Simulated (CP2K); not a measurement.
Runs of CP2K 2026.2 on NiO. The structure is cubic, space group Fm-3m (No. 225). The conventional cell has a = 4.183 Å, b = 4.183 Å, c = 4.183 Å, α = 90.00°, β = 90.00°, γ = 90.00°. Ni (site symmetry m-3m) is surrounded by 6 O at 2.09 Å. Around O (site symmetry m-3m) lie 6 Ni at 2.09 Å. 

```tsv
level	pressure (GPa)	moment (μB)
PBE	7.3	1.93
LDA	-16.2	1.14
HLE16	(a)	2.00
BLYP	15.9	1.94
```

Alike in all rows: task atomic charges; potentials or basis GTH_POTENTIALS Ni GTH-PBE-q18; POTENTIAL_UZH O GTH-PBE-q6; TZVP-MOLOPT-SR-GTH, TZVP-MOLOPT-PBE-GTH basis; spin collinear, ferromagnetic start; cell as given; k mesh 11 × 11 × 11; smearing fermi-dirac 0.05 eV.

Fill in the values left out.

(a) -24.1.

Caveats: the basis of atomic orbitals isn't converged, which shifts pressures, moduli and gaps; a cell with one magnetic atom can't hold antiferromagnetic order, which such compounds often take; the potentials were made for another functional, which shifts forces and pressure (some runs); the potentials were made for a functional far from this one (some runs).

Run times: 4 timed runs behind this (inputs of 2 atoms) took 3.6 to 9.4 min of wall time each, on one thread of Arm Neoverse V2. Launch command: `OMP_NUM_THREADS=1 cp2k.psmp -i nio_charges.inp -o nio_charges.out`. The hosts were shared, so the times are rough.
